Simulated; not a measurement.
# Pb under changes of volume

One of the cells (29.314 Å³/atom); the others are scaled copies at fixed shape and fractional positions:

```
Pb
1.0
     3.48000    0.00000    0.00000
    -1.74000    3.01377    0.00000
     0.00000    0.00000    5.59000
Pb
2
Direct
  0.66667 0.33333 0.75000
  0.33333 0.66667 0.25000
```

This isn't the form of Pb at room conditions, which is fcc.

- Program: an electronic-structure code
- Functional: r2SCAN
- Potentials or basis: all-electron LAPW, scalar-relativistic
- Cutoff: 161 eV (chosen from the basis error)
- Basis error allowed: 0.001 eV/atom
- k mesh: 9 × 9 × 5
- Occupations: fermi-dirac, width 0.05 eV
- Spin: no spin polarisation

```csv
volume (Å³/atom),energy over the lowest point (meV/atom),pressure (GPa)
27.555,66.95,6.9
28.141,44.39,5.4
28.727,27.12,4.1
29.314,14.59,2.9
29.900,6.24,1.8
30.486,?,?
31.073,0.00,0.1
```

Task: What does the run at 30.486 Å³/atom give?

Result: Energy over the lowest point 1.53 meV/atom; pressure 0.9 GPa.

Worked out: A Birch-Murnaghan fit of order 3 (a polynomial in V^(-2/3)) to the other rows has its minimum at 31.08 Å³/atom, just outside them, with B0 = V·E''(V) = 41 GPa and B' = 5.8 at fixed shape and positions, which overstates the stiffness. It gives 1.51 meV/atom at 30.486 Å³/atom, against the run's 1.53, and -dE/dV = 0.8 GPa, against 0.9.

Energies are extrapolated to zero smearing.

Timing: 7 timed runs behind this (r2SCAN single point; inputs of 2 atoms) took 17 to 18 s of wall time each (median 18 s), on one thread of Arm Neoverse V1. Launch command: `dft run input.yaml --threads 1 --pin off --max-ram 3072MiB --backend cpu --events-out ev --progress --plain --runs-dir out`. The hosts were shared with other jobs. The program was a development build.
